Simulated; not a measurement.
# Thorium, fcc: revPBE0 at the revPBE geometry

How do the levels change when part of the exchange is made exact, and what does it cost? Spin polarisation is left out. The cell comes from an earlier revPBE relaxation. Exact exchange is dear, so the k-mesh is coarse, and revPBE is run on the same mesh for comparison.

Method: DFT, plane waves (420 eV) with PBE-made PAW files, scalar-relativistic; functionals as named at each step.

## Step 1: The structure to begin with

Symmetry: Fm-3m, No. 225, cubic system. Conventional cell: a = 5.084 Å, b = 5.084 Å, c = 5.084 Å, α = 90.00°, β = 90.00°, γ = 90.00°. Th (site symmetry m-3m) has 12 Th at 3.60 Å as nearest neighbours.

As a file:

```cif
data_structure
_symmetry_space_group_name_H-M 'P 1'
_symmetry_Int_Tables_number 1
_cell_length_a 3.5952
_cell_length_b 3.5952
_cell_length_c 3.5952
_cell_angle_alpha 60.000
_cell_angle_beta 60.000
_cell_angle_gamma 60.000
_cell_volume 32.86
loop_
_atom_site_label
_atom_site_type_symbol
_atom_site_fract_x
_atom_site_fract_y
_atom_site_fract_z
_atom_site_occupancy
Th1 Th 0.00000 0.00000 0.00000 1
```

## Step 2: revPBE, coarse mesh

The run with revPBE.

input.yaml

```yaml
crystal:
  lattice:
    - [0.0, 2.5422164298, 2.5422164298]
    - [2.5422164298, 0.0, 2.5422164298]
    - [2.5422164298, 2.5422164298, 0.0]
  atoms:
    - { symbol: Th, position: [0.0, 0.0, 0.0] }
hamiltonian:
  xc: revpbe
  pseudopotentials:
    kind: paw
    paw:
      Th: "pseudopotentials/Th.paw"
basis:
  ecutwfc: 420
  fft_grid_basis: typed
kpoints:
  mp_grid: { grid: [6, 6, 6], shift: [0, 0, 0] }
magnetization:
  spin_polarized: false
scf:
  occupations: { method: fermi_dirac, width: 0.1 }
```

The log of the run, cut to the lines that bear on the results:

```text
Warning: RAYON_NUM_THREADS=4 ignored (pool sized by the plan → 4); use --threads N
[...]
Pseudopotentials: kind: paw
Pseudopotential: Th, paw, valence charge 12, recommended cutoff 420 eV (normal), <dir>
Functional definition: revPBE
[...]
Crystal: 1 atoms, lattice volume = 32.860 Å³
Basis set: ecut = 420 eV, 645 PW (Γ)
Bands: 10, of which v1, the nominal top of the filled ones, is band 6 counted from 1 (5 counted from 0)
Symmetry: 48 space group operations
Space group: Fm-3m (ITA 225), of the structure as read, at distance tolerance 3.2e-5 Å
k-points: 16 of 216
[...]
SCF iter   1: F=—  HF=-13246.717652 eV  |F-HF|=—  |Δ(HF+E_count)|=         —  Δρ=4.88e-3  dr2=3.58e-3  ethr=1.77e-3  ⟨swp⟩=4.2  Hψ=795  notcnv=0
[...]
SCF iter   6: F=-13246.719302 eV  HF=-13246.719302 eV  |F-HF|=8.91e-11  |Δ(HF+E_count)|=   1.50e-9  Δρ=7.14e-7  dr2=5.27e-11  ethr=9.39e-11  ⟨swp⟩=1.0  Hψ=482  notcnv=0
[...]
SCF converged after 6 iterations
Free energy (F): -13246.719302 eV
[...]
E sigma→0 (E₀):  -13246.702961 eV
Entropy (-TS):   -0.032682 eV (-32.682 meV/atom)
Fermi energy:    15.312205 eV
[...]
```

It took 0.56 s on 4 threads of an Arm CPU, shared host; peak memory 0.32 GiB.

## Step 3: revPBE0 on the coarse mesh

The run with revPBE0.

Edit input.yaml of step 2 so:

```diff
@@ -8,3 +8,3 @@
 hamiltonian:
-  xc: revpbe
+  xc: revpbe0
   pseudopotentials:
```

The log of the run, cut to the lines that bear on the results:

```text
Warning: RAYON_NUM_THREADS=4 ignored (pool sized by the plan → 4); use --threads N
[...]
[... 2 set-up lines as earlier in the session ...]
Functional definition: revPBE0
[...]
Crystal: 1 atoms, lattice volume = 32.860 Å³
Basis set: ecut = 420 eV, 645 PW (Γ)
Bands: 10, of which v1, the nominal top of the filled ones, is band 6 counted from 1 (5 counted from 0)
[... 2 set-up lines as earlier in the session ...]
k-points: 16 of 216
[...]
SCF iter   1: F=—  HF=-13246.719710 eV  |F-HF|=—  |Δ(HF+E_count)|=         —  Δρ=4.60e-3  dr2=2.80e-3  ethr=1.77e-3  ⟨swp⟩=5.5  Hψ=789  notcnv=0
[...]
Frozen-core exchange: fock
[...]
SCF 2 stopped early in 4 iterations: F = -13242.110183 eV  dr2 = 8.61e-6
hybrid outer 1: dexx = +2.697e-2 eV, tail = 5.17e-5 eV
Frozen-core exchange: fock
[...]
hybrid SCF converged: 2 outer / 7 inner (+6 warm-up), last move |dexx| = 1.59e-5 eV, tail = 1.73e-7 eV
Stability not checked: this state was not tested for a lower state beside it, because the functional holds exact exchange (a hybrid, or Hartree-Fock), whose exchange loop this test does not read (fock_operator; see scf.lower_state_search)
Free energy (F): -13242.110576 eV
Frozen-core exchange: fock
[...]
E sigma→0 (E₀):  -13242.102960 eV
Entropy (-TS):   -0.015232 eV (-15.232 meV/atom)
Fermi energy:    15.291636 eV
[...]
--- Band table (eV; the first three rows and the last of 16) ---
  k-point 0: bands = ["-27.4097", "-2.9360", "-2.9360", "-2.9360", "9.4637", "16.7751", "17.2512", "17.2512"]
[...]
  guard bands above this table: 2 of the run's 10 bands. The solve was not asked for them (output.publish_guard_bands: true or output.eigenvalues: true publishes all)
```

Run time: 21 s. Hardware: 4 threads of an Arm CPU, shared host; peak memory 1 GiB.

## Step 4: Side by side

```
functional               gap on the mesh  Fermi energy (eV)  SCF cycles  exchange loops  CPU time
    revPBE  none (levels filled in part)             15.312           6               -    0.92 s
   revPBE0  none (levels filled in part)             15.292          13               2      66 s
```

## Step 5: Results

| quantity | value |
| --- | --- |
| revPBE: gap | none (levels filled in part) |
| revPBE0: gap | none (levels filled in part) |
| revPBE0: SCF cycles, exchange loops | 13, 2 |
| revPBE0: CPU time over that of revPBE | 71 |

What this shows: Neither revPBE nor revPBE0 shows a clean gap on this mesh. revPBE0 cost 71 times the CPU time of revPBE. The exchange operator of revPBE0 was renewed in 2 outer loops. Absolute energies differ from functional to functional, by eV per atom at times, and say nothing by themselves.
